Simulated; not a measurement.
**S (alpha): from the first guess to the electronic structure**

Task: find the zero-pressure cell of S (alpha) and describe its electrons.

Computed with an electronic-structure code (DFT PBE, scalar-relativistic, plane waves, PAW, unless a step's input says otherwise).

## (1) The structure to begin with

The structure is orthorhombic, space group Fddd (No. 70). Conventional cell: a = 10.465 Å, b = 12.866 Å, c = 24.486 Å, α = 90.00°, β = 90.00°, γ = 90.00°. Around S (site symmetry 1) lie 2 S at 2.04 Å. S (site symmetry 1) is surrounded by 2 S at 2.04 to 2.06 Å. Around S (site symmetry 1) lie 2 S at 2.05 to 2.06 Å. S (site symmetry 1) is surrounded by 2 S at 2.04 to 2.05 Å.

As a file:

```cif
data_structure
_symmetry_space_group_name_H-M 'P 1'
_symmetry_Int_Tables_number 1
_cell_length_a 13.8302
_cell_length_b 13.3142
_cell_length_c 8.2922
_cell_angle_alpha 75.643
_cell_angle_beta 68.847
_cell_angle_gamma 35.510
_cell_volume 824.18
loop_
_atom_site_label
_atom_site_type_symbol
_atom_site_fract_x
_atom_site_fract_y
_atom_site_fract_z
_atom_site_occupancy
S1 S 0.07677 0.27043 0.26787 1
S2 S 0.38493 0.26787 0.27043 1
S3 S 0.26787 0.38493 0.07677 1
S4 S 0.27043 0.07677 0.38493 1
S5 S 0.17323 0.97957 0.98213 1
S6 S 0.86507 0.98213 0.97957 1
S7 S 0.98213 0.86507 0.17323 1
S8 S 0.97957 0.17323 0.86507 1
S9 S 0.31319 0.44493 0.39061 1
S10 S 0.85127 0.39061 0.44493 1
S11 S 0.39061 0.85127 0.31319 1
S12 S 0.44493 0.31319 0.85127 1
S13 S 0.93681 0.80507 0.85939 1
S14 S 0.39873 0.85939 0.80507 1
S15 S 0.85939 0.39873 0.93681 1
S16 S 0.80507 0.93681 0.39873 1
S17 S 0.51542 0.38694 0.29502 1
S18 S 0.80262 0.29502 0.38694 1
S19 S 0.29502 0.80262 0.51542 1
S20 S 0.38694 0.51542 0.80262 1
S21 S 0.73458 0.86306 0.95498 1
S22 S 0.44738 0.95498 0.86306 1
S23 S 0.95498 0.44738 0.73458 1
S24 S 0.86306 0.73458 0.44738 1
S25 S 0.44803 0.56091 0.11719 1
S26 S 0.87387 0.11719 0.56091 1
S27 S 0.11719 0.87387 0.44803 1
S28 S 0.56091 0.44803 0.87387 1
S29 S 0.80197 0.68909 0.13281 1
S30 S 0.37613 0.13281 0.68909 1
S31 S 0.13281 0.37613 0.80197 1
S32 S 0.68909 0.80197 0.37613 1
```

## (2) Full relaxation

Input file input.yaml:

```yaml
crystal:
  lattice:
    - [0.0, 6.433, 12.243]
    - [5.2323, 0.0, 12.243]
    - [5.2323, 6.433, 0.0]
  atoms:
    - { symbol: S, position: [0.07677, 0.27043, 0.26787] }
    - { symbol: S, position: [0.38493, 0.26787, 0.27043] }
    - { symbol: S, position: [0.26787, 0.38493, 0.07677] }
    - { symbol: S, position: [0.27043, 0.07677, 0.38493] }
    - { symbol: S, position: [0.17323, 0.97957, 0.98213] }
    - { symbol: S, position: [0.86507, 0.98213, 0.97957] }
    - { symbol: S, position: [0.98213, 0.86507, 0.17323] }
    - { symbol: S, position: [0.97957, 0.17323, 0.86507] }
    - { symbol: S, position: [0.31319, 0.44493, 0.39061] }
    - { symbol: S, position: [0.85127, 0.39061, 0.44493] }
    - { symbol: S, position: [0.39061, 0.85127, 0.31319] }
    - { symbol: S, position: [0.44493, 0.31319, 0.85127] }
    - { symbol: S, position: [0.93681, 0.80507, 0.85939] }
    - { symbol: S, position: [0.39873, 0.85939, 0.80507] }
    - { symbol: S, position: [0.85939, 0.39873, 0.93681] }
    - { symbol: S, position: [0.80507, 0.93681, 0.39873] }
    - { symbol: S, position: [0.51542, 0.38694, 0.29502] }
    - { symbol: S, position: [0.80262, 0.29502, 0.38694] }
    - { symbol: S, position: [0.29502, 0.80262, 0.51542] }
    - { symbol: S, position: [0.38694, 0.51542, 0.80262] }
    - { symbol: S, position: [0.73458, 0.86306, 0.95498] }
    - { symbol: S, position: [0.44738, 0.95498, 0.86306] }
    - { symbol: S, position: [0.95498, 0.44738, 0.73458] }
    - { symbol: S, position: [0.86306, 0.73458, 0.44738] }
    - { symbol: S, position: [0.44803, 0.56091, 0.11719] }
    - { symbol: S, position: [0.87387, 0.11719, 0.56091] }
    - { symbol: S, position: [0.11719, 0.87387, 0.44803] }
    - { symbol: S, position: [0.56091, 0.44803, 0.87387] }
    - { symbol: S, position: [0.80197, 0.68909, 0.13281] }
    - { symbol: S, position: [0.37613, 0.13281, 0.68909] }
    - { symbol: S, position: [0.13281, 0.37613, 0.80197] }
    - { symbol: S, position: [0.68909, 0.80197, 0.37613] }
basis:
  ecutwfc: 420
  ecutrho_ratio: 4
kpoints:
  mp_grid: { grid: [6, 6, 6] }
hamiltonian:
  xc: pbe
scf:
  occupations: { method: gaussian, width: 0.05 }
output:
  forces: true
  stress: true
  eigenvalues: true
relax:
  f_tol: 0.01
  max_steps: 60
  cell: { stress_tol: 0.15 }
```

Further steps of the session: Relaxing cell and atoms once more, on the mesh of the new cell; A single point with the electronic structure.

Before running it: what results should come out? Wanted: space group; conventional cell; volume; pressure; gap.

**Answer**, as computed:

| quantity | value |
| --- | --- |
| space group | Fddd (No. 70) |
| conventional cell | a = 12.480 Å, b = 14.918 Å, c = 25.447 Å, α = 90.00°, β = 90.00°, γ = 90.00° |
| volume | 37.013 Å³/atom |
| pressure | 0.03 GPa |
| gap | 2.67 eV on the path, indirect |

In words: Over the 2 runs shown the cell moved from 25.76 to 37.01 Å³/atom, a change of +43.7 %, where the pressure is zero within 0.03 GPa. The valence top lies at Γ and the conduction bottom between Γ and Σ0, 2.67 eV higher: an indirect gap; the top 0.3 eV of the valence band is led by S 3p (95 % of the projected weight), the lowest 0.3 eV of the conduction band by S 3p (86 % of the projected weight). It is the Kohn-Sham gap of a semilocal functional; such gaps usually fall short of measured ones. Against the measured lattice constant a of S, 10.3761 Å (100 K; powder; “Lattice thermal expansion and anisotropic displacements in \alpha-sulfur from diffraction experiments and first-principles theory”, 2016, arxiv:1609.07980), the calculated 12.480 Å is off by +20.3 %. So large a difference can come from the functional (as between layers that it hardly binds), but also from another choice of axes, another phase or a misread value. 2 values of this kind are on record (10.3524 to 10.3761 Å); this one was drawn at random, those with a stated uncertainty first. 1 more, off the median of the measured values, is set aside. The calculation is for 0 K without zero-point motion. This crystal is held partly by dispersion, which the functional lacks or mimics, and that can dominate the miss. Measured lattice constant c of S: 24.427 Å (100 K; powder; “Lattice thermal expansion and anisotropic displacements in \alpha-sulfur from diffraction experiments and first-principles theory”, 2016, arxiv:1609.07980). This calculation gives 25.447 Å (+4.2 %). 2 values of this kind are on record (24.394 to 24.427 Å); this one was drawn at random, those with a stated uncertainty first. 1 more, off the median of the measured values, is set aside.

**Sources of the measured values.**

Powder X-ray diffraction gives the cell of the α phase, which holds sixteen S₈ rings. The sample was microcrystalline S₈ from biorefinery desulfurization. At 10 K the lattice constants are a = 10.3524 ± 0.0004 Å, b = 12.6819 ± 0.0005 Å and c = 24.394 ± 0.001 Å, with a volume of 25.0214 ± 0.0016 Å³ per atom [1]. At 100 K they are 10.3761, 12.7255 and 24.427 Å, and at 298 K 10.4925, 12.9022 and 24.559 Å, with the same uncertainties [1]. Between 10 and 298 K, a, b and c thus grow by about 1.4, 1.7 and 0.7 %. A static calculation also leaves out zero-point motion, which expands this soft molecular lattice, so its cell should be slightly smaller than the one measured at 10 K.

Straight-line fits between 50 and 300 K give slopes of 0.00054 ± 0.00003 Å/K for a, 0.00085 ± 0.00002 Å/K for b and 0.00066 ± 0.00002 Å/K for c; the volume per atom rises by 0.0037 ± 0.0002 Å³/K [1]. These are averages over a range in which the expansion is not linear: a lengthens by 0.0237 Å from 10 to 100 K, but by 0.1164 Å from 100 to 298 K.

Diffraction also gives a mean S–S bond length within the ring of 2.058 ± 0.005 Å at 10 K [1]. The mean counts each of the five inequivalent bonds once, so a calculated value should be averaged in the same way, not over all eight bonds.



X-ray photoelectron spectroscopy of an uncycled sulfur/carbon composite cathode shows the S 2p₃/₂ and 2p₁/₂ levels of S₈ at 164.1 and 165.3 eV [2]. Their spin-orbit splitting, 1.2 eV, does not depend on the energy reference.

X-ray absorption at the sulfur K edge, on an uncycled cathode, gives a white line at 2470.5 eV, assigned to the transition from S 1s to S–S π*, on a scale calibrated with sodium thiosulfate pentahydrate [2]. This is roughly 2 eV below the usual position for elemental sulfur, so the absolute energy is doubtful as a test.

Sources

[1] "Lattice thermal expansion and anisotropic displacements in {\alpha}-sulfur from diffraction experiments and first-principles theory" (2016, arXiv:1609.07980)
[2] "Rapid-charging aluminium-sulfur batteries operated at 85 °C with a quaternary molten salt electrolyte" (2024, doi:10.1038/s41467-024-44691-8)

From “Lattice thermal expansion and anisotropic displacements in \alpha-sulfur from diffraction experiments and first-principles theory”, 2016, arxiv:1609.07980, for a powder of S at 100 K: lattice constant a 10.3761 ± 0.0004 Å; lattice constant c 24.427 ± 0.001 Å.

Wall-clock times with 32 atoms in the input: PBE single point, 3.3 min; PBE cell relaxation (2 runs), 4.9 to 9 min each. They ran on 8 threads (processor not recorded). Each time covers all that its run computed. The program was a development build.
